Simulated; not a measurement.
# Ta2Se (P4/nmm): a series of runs, part 3 of 3

The steps go on from the part before.

## 6. Relaxation of cell and atoms, r2SCAN+rVV10

Input file input.yaml:

```yaml
crystal:
  lattice:
    - [3.375, 0.0, 0.0]
    - [0.0, 3.375, 0.0]
    - [0.0, 0.0, 9.832]
  atoms:
    - { symbol: Ta, position: [0.0, 0.5, 0.9224] }
    - { symbol: Ta, position: [0.5, 0.0, 0.0776] }
    - { symbol: Ta, position: [0.0, 0.5, 0.2447] }
    - { symbol: Ta, position: [0.5, 0.0, 0.7553] }
    - { symbol: Se, position: [0.0, 0.5, 0.6335] }
    - { symbol: Se, position: [0.5, 0.0, 0.3665] }
hamiltonian:
  xc: r2scan
  pseudopotentials: { kind: paw }
  dispersion: rvv10
kpoints:
  mp_grid: { grid: [8, 8, 3] }
scf:
  occupations: { method: fermi_dirac, width: 0.05 }
output:
  forces: true
  stress: true
  eigenvalues: true
relax:
  f_tol: 0.01
  max_steps: 40
  cell: { stress_tol: 0.05 }
```

Potentials or basis: built-in PAW.

The run is started by

```sh
$ dft run input.yaml --threads 2 --pin off --max-ram 5632MiB --backend cpu --events-out ev --progress --plain --runs-dir out
```

Standard output:

```text
Warning: RAYON_NUM_THREADS=2 ignored (pool sized by the plan → 2); use --threads N
Engine: dft, aarch64-unknown-linux-gnu
Pseudopotentials: kind: paw
Pseudopotential: Ta, paw, valence charge 13, recommended cutoff 500 eV (meta_gga), Ta.paw
Pseudopotential: Se, paw, valence charge 16, recommended cutoff 500 eV (meta_gga), Se.paw
Functional definition: r2SCAN+rVV10
  parameter k0 = 0.174
  parameter k1 = 0.065
  parameter a1 = 4.9479
  exchange = r2scan_x(k0 = k0, k1 = k1, a1 = a1)
  correlation = r2scan_c + rvv10(11.95, 0.0093)
Crystal: 6 atoms, lattice volume = 111.993 Å³
Basis set: ecut = 500 eV, 2835 PW (Γ), exchange–correlation on 120×120×324 points (64 copies of the dense FFT grid, shifted against one another)
Bands: 51, of which v1, the nominal top of the filled ones, is band 42 counted from 1 (41 counted from 0)
Symmetry: 16 space group operations
Space group: P4/nmm (ITA 129), of the structure as read, at distance tolerance 4.8e-5 Å
k-points: 30 of 192
Non-local potential: Ta, projectors of the file, l = 0: 3, l = 1: 2, l = 2: 2, l = 3: 1
Non-local potential: Se, projectors of the file, l = 0: 2, l = 1: 2, l = 2: 3, l = 3: 1
[... 133 lines left out ...]
  E_aug_tail   = -0.000239  (compensation charges beyond the density's cutoff)
  E_vtau       = 54.990373  (kinetic-family band-sum trace: ∫τ·v_τ [+ j·A + Jᵃ·Aᵃ] dr)
  E_ewald      = -8988.000990
  E_core_change = -6.554662  (= ΣΔE_core)
  E_smearing   = -0.026330  (= −TS)
  E_closure    = 0.000000  (closes the sum)
  Σ components = -50723.032302   (vs F -50723.032302, Δ=0.00e0)
--- Forces (eV/Å), atoms counted from 1 ---
  atom   1  Ta     0.00000000     0.00000000    -0.00095207
  atom   2  Ta    -0.00000000     0.00000000     0.00095207
  atom   3  Ta    -0.00000000     0.00000000     0.00311073
  atom   4  Ta     0.00000000     0.00000000    -0.00311073
  atom   5  Se     0.00000000     0.00000000     0.00072934
  atom   6  Se    -0.00000000     0.00000000    -0.00072934
  max |Σ_I F_I| component: 8.67e-19 eV/Å
--- Stress (GPa, compression-positive) ---
       -0.007747      -0.000000       0.000000
       -0.000000      -0.007747      -0.000000
        0.000000      -0.000000      -0.001182
  P = ⅓ Tr σ = -0.0056 GPa (-0.056 kbar)
--- Band table (eV; the first three rows and the last of 30) ---
  k-point 0: bands = ["-53.6526", "-53.6516", "-52.6738", "-52.5472", "-33.1993", "-33.1992", "-33.1932", "-33.1932", "-33.1926", "-33.1926", "-33.1800", "-33.1798", "-33.1746", "-33.1744", "-19.5765", "-19.5765", "-19.5571", "-19.5571", "-19.5184", "-19.4679", "-18.8147", "-18.6234", "-18.6234", "-18.3804", "-18.1241", "-18.1241", "0.2936", "0.8054", "8.3863", "10.6556", "10.7015", "12.2482", "12.4066", "13.2701", "13.3356", "13.3356", "13.7564", "13.7564", "15.4723", "16.5327", "16.8280", "16.8280", "16.9928", "16.9928", "17.4142", "18.2221", "18.2439", "18.9898", "19.1671", "19.1671", "19.2387"]
  k-point 1: bands = ["-53.6526", "-53.6516", "-52.6738", "-52.5472", "-33.1993", "-33.1992", "-33.1932", "-33.1932", "-33.1926", "-33.1926", "-33.1800", "-33.1798", "-33.1746", "-33.1744", "-19.5765", "-19.5765", "-19.5571", "-19.5571", "-19.5187", "-19.4675", "-18.8147", "-18.6234", "-18.6234", "-18.3805", "-18.1241", "-18.1241", "0.3127", "0.7814", "8.6927", "9.5395", "11.6856", "12.2526", "12.3879", "13.2571", "13.3455", "13.3455", "13.7440", "13.7440", "15.4963", "16.5337", "16.8273", "16.8273", "16.9821", "16.9821", "17.4117", "17.7036", "18.0417", "18.9423", "19.2394", "19.2394", "19.2420"]
  k-point 2: bands = ["-53.6512", "-53.6504", "-52.6684", "-52.5514", "-33.1991", "-33.1991", "-33.1932", "-33.1931", "-33.1927", "-33.1926", "-33.1802", "-33.1800", "-33.1742", "-33.1740", "-19.6061", "-19.6028", "-19.5666", "-19.5503", "-19.5288", "-19.4675", "-18.8037", "-18.6678", "-18.6090", "-18.3394", "-18.1460", "-18.1454", "0.4416", "0.9349", "8.6340", "10.6418", "10.7984", "12.0249", "12.4612", "12.4875", "13.2269", "13.3334", "13.5991", "14.0460", "15.6558", "16.2027", "16.3117", "16.6254", "16.8196", "17.0216", "17.4648", "18.1719", "18.3393", "18.4080", "19.3278", "19.4310", "19.6940"]
  k-point 29: bands = ["-53.6364", "-53.6364", "-52.5997", "-52.5997", "-33.1971", "-33.1971", "-33.1943", "-33.1943", "-33.1935", "-33.1935", "-33.1818", "-33.1818", "-33.1689", "-33.1689", "-19.7952", "-19.7952", "-19.7496", "-19.7496", "-19.4188", "-19.4188", "-18.8401", "-18.8401", "-18.5973", "-18.5973", "-18.1583", "-18.1583", "2.0561", "2.0561", "9.9512", "9.9512", "10.5361", "10.5361", "11.2386", "11.2386", "13.1889", "13.1889", "14.3781", "14.3781", "14.5911", "14.5911", "16.0547", "16.0547", "17.7830", "17.7830", "19.7481", "19.7481", "20.1046", "20.1046", "20.1832", "20.1832", "20.7531"]
--- Relaxed structure (6 steps of the walk, 4 accepted, 1 SCFs on fresh bases) ---
  F+E_penalty+E_count = -50723.03230229 eV   max|allowed force component| = 3.111e-3 eV/Å   (the final SCF, on the basis selected at the relaxed cell)
  cell:  # Å, volume = 113.2075 Å³
    - [3.367184789146174, 3.3712513243608205e-35, 0.0]
    - [3.3712513243608205e-35, 3.367184789146174, 0.0]
    - [0.0, 0.0, 9.98484305730957]
  atoms:
    - { symbol: Ta, position: [-5.944228223417401e-37, 0.49999999999999994, 0.9239203407917175] }
    - { symbol: Ta, position: [0.49999999999999994, -6.681911775230489e-52, 0.0760796592082826] }
    - { symbol: Ta, position: [1.1888456446834775e-36, 0.49999999999999994, 0.23945051900310707] }
    - { symbol: Ta, position: [0.49999999999999994, -6.681911775230489e-52, 0.7605494809968929] }
    - { symbol: Se, position: [1.1888456446834775e-36, 0.49999999999999994, 0.6395576398616734] }
    - { symbol: Se, position: [0.49999999999999994, -6.681911775230489e-52, 0.36044236013832653] }
```

Wall time 1.8 min (2 threads of Arm Neoverse V2, shared host); peak memory 0.86 GiB.

Results:

| Quantity | Value |
| --- | --- |
| Free energy | -50723.0323 eV |
| Relaxed volume | 18.87 Å³/atom |
| Relaxed cell | a = 3.367 Å, b = 3.367 Å, c = 9.985 Å, α = 90.00°, β = 90.00°, γ = 90.00° |
| Space group after relaxing (to 0.05 Å) | P4/nmm (No. 129) |
| Energy gained by relaxing | 2.1 meV/atom |
| Ionic steps | 5 |
| Pressure after relaxing | 0.0 GPa |
| Largest force after relaxing | 0.003 eV/Å |
| Band gap on the k mesh | none (metal or under the smearing width) |

Forces in eV/Å, atoms in the order of the input:
```
Ta   0.000  0.000 -0.001
Ta   0.000  0.000  0.001
Ta   0.000  0.000  0.003
Ta   0.000  0.000 -0.003
Se   0.000  0.000  0.001
Se   0.000  0.000 -0.001
```

The path:
```
step  energy change (eV)  largest force (eV/Å)  volume (Å³)
   1              0.0000                0.1293       111.99
   2             -0.0112                0.0698       113.42
   3             -0.0120                0.0146       113.11
   4             -0.0120                0.0030       113.21
   5             -0.0123                0.0031       113.21
```

Final structure:
```
CELL_PARAMETERS angstrom
3.36718 0.00000 0.00000
0.00000 3.36718 0.00000
0.00000 0.00000 9.98484
ATOMIC_POSITIONS crystal
Ta 0.00000 0.50000 0.92392
Ta 0.50000 0.00000 0.07608
Ta 0.00000 0.50000 0.23945
Ta 0.50000 0.00000 0.76055
Se 0.00000 0.50000 0.63956
Se 0.50000 0.00000 0.36044
```

Levels at points of the mesh, in eV from the Fermi level:
| k point | band 38 | band 39 | band 40 | band 41 | band 42 | band 43 | band 44 | band 45 | band 46 | band 47 |
| --- | --- | --- | --- | --- | --- | --- | --- | --- | --- | --- |
| (0.00, 0.00, 0.00) | -2.92 | -1.20 | -0.14 | 0.15 | 0.15 | 0.32 | 0.32 | 0.74 | 1.55 | 1.57 |
| (0.00, -0.50, 0.00) | -1.74 | -1.54 | -1.54 | -1.37 | -1.37 | 0.59 | 0.59 | 1.31 | 1.31 | 2.72 |
| (-0.50, -0.50, 0.00) | -2.30 | -2.09 | -2.09 | -0.64 | -0.64 | 1.46 | 1.46 | 2.97 | 2.97 | 3.43 |

Caveat: the plane-wave basis is chosen anew once the cell has moved, so the energies of steps on either side of that aren't comparable; pairwise dispersion overbinds metals, which lowers pressure and volume; the PAW data sets come from PBE, with cores solved anew for the run's functional, which leaves a small shift of forces and pressure. Spin-orbit coupling is left out, which matters for the levels of Ta.

## 7. Summary

| level | gap on the mesh (eV) | pressure (GPa) | relaxed volume (Å³/atom) |
| --- | --- | --- | --- |
| r2SCAN | none | 0.0 | 19.46 |
| r2SCAN+D3(BJ) | none | 0.0 | 18.68 |
| r2SCAN+D3(BJ)-ATM | none | 0.0 | 18.92 |
| r2SCAN+D4 | none | 0.0 | 19.07 |
| r2SCAN+rVV10 | none | 0.0 | 18.87 |

Alike in all rows: task relaxation of cell and atoms; potentials or basis built-in PAW; no spin polarisation; cell relaxed; k mesh 8 × 8 × 3; cutoff (eV) 500; smearing fermi-dirac 0.05 eV.

Caveats: the plane-wave basis is chosen anew once the cell has moved, so the energies of steps on either side of that aren't comparable; the PAW data sets come from PBE, with cores solved anew for the run's functional, which leaves a small shift of forces and pressure; pairwise dispersion overbinds metals, which lowers pressure and volume (some runs); the dispersion damping was fitted for another functional or another form of the correction (some runs).

Total energies depend on the potentials used, so only differences within one code and one set of settings carry meaning.
